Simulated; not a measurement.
**ThS₂: do the settings matter for the field gradients?**

This input was run with an electronic-structure code:

```yaml
crystal:
  lattice:
    - [7.263, 0.0, 0.0]
    - [0.0, 4.267, 0.0]
    - [0.0, 0.0, 8.617]
  atoms:
    - { symbol: Th, position: [0.75, 0.75, 0.125] }
    - { symbol: Th, position: [0.25, 0.25, 0.875] }
    - { symbol: Th, position: [0.75, 0.25, 0.625] }
    - { symbol: Th, position: [0.25, 0.75, 0.375] }
    - { symbol: S, position: [0.15, 0.75, 0.068] }
    - { symbol: S, position: [0.85, 0.25, 0.932] }
    - { symbol: S, position: [0.35, 0.25, 0.568] }
    - { symbol: S, position: [0.65, 0.75, 0.432] }
    - { symbol: S, position: [0.535, 0.75, 0.82] }
    - { symbol: S, position: [0.465, 0.25, 0.18] }
    - { symbol: S, position: [0.965, 0.25, 0.32] }
    - { symbol: S, position: [0.035, 0.75, 0.68] }
kpoints:
  mp_grid: { grid: [4, 7, 4] }
scf:
  occupations: { method: fermi_dirac, width: 0.02 }
  max_iter: 80
hamiltonian:
  xc: pbe
  pseudopotentials: { kind: paw }
  hubbard: { sites: [{ species: Th, l: f, u_eff: 20.0 }] }
output:
  forces: true
  stress: true
  populations: true
  efg: { quadrupole_moments_barn: { S: -0.0694 }, contact_densities: true }
```

It converged. Of its output the block on the nuclei alone is shown, without the SCF iterations, energies, forces and stress (one atom of each set):

```
--- PAW observables at the nuclei: V_zz in 10²¹ V/m², potentials from the cell's mean, atoms counted from 1 ---
  atom   1  Th V_zz =   -26.335452   η = 0.8181   by run symmetry: allowed
            electrostatic potential = -20414.116850 V   contact ρ = 31074849.325566 e/Å³
  atom   5  S  V_zz =    +3.568664   η = 0.2845   by run symmetry: allowed   C_q = -5.9885 MHz
            electrostatic potential = -1640.886138 V   contact ρ = 19765.622661 e/Å³
  atom   9  S  V_zz =    -3.455078   η = 0.0338   by run symmetry: allowed   C_q = +5.7979 MHz
            electrostatic potential = -1640.549772 V   contact ρ = 19766.641735 e/Å³
```

**Question.** Can these gradients be trusted, and how do they compare with a run on standard settings?

**Answer.** No. Against the standard input the change is `hamiltonian.hubbard`: not typed → {sites: [{species: Th, l: f, u_eff: 20.0}]}; `scf.max_iter`: not typed → 80. A site carries the number of its first atom; V_zz in 10²¹ V/m².

```csv
site,V_zz standard,η standard,V_zz here,η here
Th,-22.2,0.95,-26.3,0.82
S5,2.48,0.36,3.57,0.28
S9,-3.11,0.14,-3.46,0.03
```

The largest change of V_zz is on Th, from -22.2 to -26.3. In per cent, |V_zz| changes by +18 on Th, +11 to +44 on S (all sites that start above 0.5). Its pressure is 12 GPa, against 1 GPa in the reference run. SCF iterations: 7 and 8. The changed input holds an enormous U, so its numbers aren't properties of the crystal.

On the reference run: The largest force is 0.6 eV/Å, so the atoms aren't at the calculated equilibrium and relaxing them would move these values. Spin–orbit coupling is left out, which shifts gradients on Th by tens of per cent.

Run times: of two timed runs behind this (inputs of 12 atoms), the shorter took 45 s of wall time and the longer 59 s, on one thread of AMD EPYC 7R43 (Zen 3). Launch command: `dft run input.yaml --threads 1 --pin off --max-ram 3072MiB --backend cpu --events-out ev --progress --plain --runs-dir out`. The hosts were shared with other jobs. The program was a development build.
